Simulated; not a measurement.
# BiF3: levels along high-symmetry lines

```
Bi F
1.0
     0.00000    2.88249    2.88249
     2.88249    0.00000    2.88249
     2.88249    2.88249    0.00000
Bi F
1 3
Cartesian
  0.0000 0.0000 0.0000
  1.4412 1.4412 1.4412
  2.8825 2.8825 2.8825
  4.3237 4.3237 4.3237
```

Atoms are numbered in the order listed.

Structure from Materials Project entry mp-23301 (possibly hypothetical), not relaxed further.

No spin–orbit coupling, which matters for the heavy atoms here.

Level of theory: DFT, r2SCAN, all-electron LAPW, scalar-relativistic.

The runs use a Γ-centred 8×8×8 k mesh, Fermi–Dirac smearing of 0.02 eV, basis error target 1 meV/atom, no spin polarisation.

Points in fractions of the reciprocal vectors of this cell: Γ (0, 0, 0), X (0.5, 0, 0.5), U (0.625, 0.25, 0.625), K (0.375, 0.375, 0.75), L (0.5, 0.5, 0.5), W (0.5, 0.25, 0.75). The path joins them by straight lines in the order Γ–X–U–K–Γ–L–W–X; legs that retrace an earlier one aren't tabulated. Energies are in eV from the top of the valence band.

(1) Metal or insulator at this level of theory?

(2) Tabulate bands 25 to 32, counted from the lowest band of the run, along the path.

Results:

(1) An insulator or semiconductor: gap 4.65 eV, indirect from W (0.5, 0.25, 0.75) to the line Γ–X (0.5, 0, 0.5).

(2) 
| k (1/Å) | point | band 25 | band 26 | band 27 | band 28 | band 29 | band 30 | band 31 | band 32 |
| --- | --- | --- | --- | --- | --- | --- | --- | --- | --- |
| 0.00 | Γ | -2.95 | -2.95 | -1.07 | -1.07 | -1.07 | 6.57 | 6.57 | 6.57 |
| 0.27 |  | -2.86 | -2.86 | -0.80 | -0.80 | -0.69 | 5.78 | 6.71 | 6.71 |
| 0.54 |  | -2.63 | -2.63 | -0.41 | -0.41 | -0.14 | 4.72 | 7.04 | 7.04 |
| 0.82 |  | -2.38 | -2.23 | -0.53 | -0.20 | -0.20 | 4.87 | 7.36 | 7.36 |
| 1.09 | X | -2.22 | -1.58 | -1.35 | -0.15 | -0.15 | 5.28 | 7.49 | 7.49 |
| 1.19 |  | -2.22 | -1.44 | -1.39 | -0.16 | -0.14 | 5.31 | 7.43 | 7.46 |
| 1.28 |  | -2.22 | -1.48 | -1.18 | -0.17 | -0.13 | 5.41 | 7.25 | 7.36 |
| 1.38 |  | -2.23 | -1.58 | -0.94 | -0.19 | -0.14 | 5.56 | 7.00 | 7.21 |
| 1.48 | U | -2.25 | -1.64 | -0.73 | -0.23 | -0.19 | 5.77 | 6.70 | 7.03 |
| 1.64 |  | -2.27 | -1.69 | -0.60 | -0.33 | -0.13 | 5.92 | 6.47 | 6.95 |
| 1.81 |  | -2.29 | -1.74 | -0.47 | -0.46 | -0.08 | 6.09 | 6.25 | 6.93 |
| 1.98 |  | -2.27 | -1.69 | -0.60 | -0.33 | -0.13 | 5.92 | 6.47 | 6.95 |
| 2.14 | K | -2.25 | -1.64 | -0.73 | -0.23 | -0.19 | 5.77 | 6.70 | 7.03 |
| 2.43 |  | -2.37 | -1.39 | -0.53 | -0.40 | -0.39 | 5.81 | 6.49 | 6.50 |
| 2.72 |  | -2.61 | -1.83 | -0.68 | -0.43 | -0.23 | 5.38 | 6.26 | 6.86 |
| 3.01 |  | -2.85 | -2.60 | -0.96 | -0.78 | -0.55 | 5.98 | 6.41 | 6.71 |
| 3.30 | Γ | -2.95 | -2.95 | -1.07 | -1.07 | -1.07 | 6.57 | 6.57 | 6.57 |
| 3.53 |  | -3.01 | -2.65 | -0.94 | -0.94 | -0.66 | 6.22 | 6.52 | 6.52 |
| 3.77 |  | -3.17 | -1.96 | -0.66 | -0.66 | -0.23 | 5.64 | 6.44 | 6.44 |
| 4.01 |  | -3.35 | -1.32 | -0.42 | -0.42 | -0.29 | 5.36 | 6.39 | 6.39 |
| 4.24 | L | -3.44 | -1.18 | -0.33 | -0.32 | -0.32 | 5.30 | 6.37 | 6.37 |
| 4.44 |  | -3.05 | -1.24 | -0.37 | -0.36 | -0.31 | 5.45 | 6.37 | 6.45 |
| 4.63 |  | -2.59 | -1.45 | -0.44 | -0.43 | -0.23 | 5.78 | 6.32 | 6.67 |
| 4.82 |  | -2.29 | -1.74 | -0.47 | -0.46 | -0.08 | 6.09 | 6.25 | 6.93 |
| 5.01 | W | -2.19 | -1.87 | -0.47 | -0.47 | 0.00 | 6.21 | 6.21 | 7.04 |
| 5.15 |  | -2.19 | -1.79 | -0.69 | -0.32 | -0.02 | 5.83 | 6.64 | 7.11 |
| 5.29 |  | -2.20 | -1.60 | -0.99 | -0.22 | -0.07 | 5.53 | 7.06 | 7.26 |
| 5.42 |  | -2.21 | -1.43 | -1.34 | -0.17 | -0.13 | 5.34 | 7.37 | 7.42 |
| 5.56 | X | -2.22 | -1.58 | -1.35 | -0.15 | -0.15 | 5.28 | 7.49 | 7.49 |

Timing: the run behind this (4 atoms in its input) took 24 s of wall time on one thread (processor not recorded). The program was a development build.
